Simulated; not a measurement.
Clean, relaxed (111) surface of Al, space group Fm-3m (No. 225) (top face towards +c; atoms held fixed, by place in the list: 1, 2, 3, 4, 5, 6, 7, 8):

```yaml
crystal:
  lattice:
    - [5.63242, 0.00000, 0.00000]
    - [-2.81621, 4.87782, 0.00000]
    - [0.00000, 0.00000, 23.89828]
  atoms:
    - { symbol: Al, position: [0.33333, 0.16667, 0.35567] }
    - { symbol: Al, position: [0.33333, 0.66667, 0.35567] }
    - { symbol: Al, position: [0.83333, 0.16667, 0.35567] }
    - { symbol: Al, position: [0.83333, 0.66667, 0.35567] }
    - { symbol: Al, position: [0.66667, 0.33333, 0.45189] }
    - { symbol: Al, position: [0.66667, 0.83333, 0.45189] }
    - { symbol: Al, position: [0.16667, 0.33333, 0.45189] }
    - { symbol: Al, position: [0.16667, 0.83333, 0.45189] }
    - { symbol: Al, position: [0.00000, 0.50000, 0.54755] }
    - { symbol: Al, position: [0.00000, 0.00000, 0.54755] }
    - { symbol: Al, position: [0.50000, 0.50000, 0.54755] }
    - { symbol: Al, position: [0.50000, 0.00000, 0.54755] }
    - { symbol: Al, position: [0.33333, 0.66667, 0.64503] }
    - { symbol: Al, position: [0.33333, 0.16667, 0.64503] }
    - { symbol: Al, position: [0.83333, 0.66667, 0.64503] }
    - { symbol: Al, position: [0.83333, 0.16667, 0.64503] }
```

Theory: DFT PBE+D3(BJ), scalar-relativistic, plane waves, PAW. Settings: cutoff 420 eV, Γ-centred mesh 6×6×1 on the computed 16-atom cell, Gaussian smearing of 0.10 eV; no spin polarisation. A dipole correction removes the field between periodic images along c.

E_ads counts from the clean slab and the free adsorbate (spin-polarised where it has unpaired electrons); negative means bound. With the adsorbate the cell is lengthened along c to keep the vacuum.

(1) Na (atom) is put at the hollow (Al-Al-Al) at (0.00, 0.00) site, one adsorbate per 27.5 Å². What structure does it relax to?

Each end is the local minimum or symmetric point that its start leads to. The slab is only 6.9 Å thick, so the energies aren't converged with thickness.

The adsorbed runs have no spin polarisation, so weakly bound open-shell ends lie too high.

Results:

(1) E_ads = -1.47 eV. Contacts: Na–Al 3.07 Å, Na–Al 3.07 Å, Na–Al 3.07 Å.

```xyz
17
Lattice="5.6324 0.0000 0.0000 -2.8162 4.8778 0.0000 0.0000 0.0000 25.8983" Properties=species:S:1:pos:R:3 pbc="T T T"
Al    1.4081    0.8130    8.5000
Al    0.0000    3.2519    8.5000
Al    4.2243    0.8130    8.5000
Al    2.8162    3.2519    8.5000
Al    2.8162    1.6259   10.7994
Al    1.4081    4.0649   10.7994
Al    0.0000    1.6259   10.7994
Al   -1.4081    4.0649   10.7994
Al   -1.3979    2.4448   13.0889
Al    0.0000    0.0000   13.0876
Al    1.3979    2.4448   13.0889
Al    2.8162   -0.0117   13.0889
Al    0.0000    3.2519   15.5078
Al    1.4224    0.8212   15.3851
Al    2.8162    3.2353   15.3851
Al    4.2100    0.8212   15.3851
Na    0.0000    0.0000   17.9754
```

Wall times, where recorded: PBE+D3(BJ) cell relaxation, 2.6 s on 2 threads; PBE+D3(BJ) relaxation (4 runs, 16 to 17 atoms), 33 to 69 s each on 2 threads; PBE+D3(BJ) single point, 63 s on one thread. They ran on various AMD EPYC and Intel Xeon processors (where recorded). Launch command of the longest: `dft run input.yaml --threads 2 --pin off --max-ram 5120MiB --backend cpu --events-out ev --progress --plain --runs-dir out`. This isn't a like-for-like benchmark. Some hosts were shared, and the program was a development build.
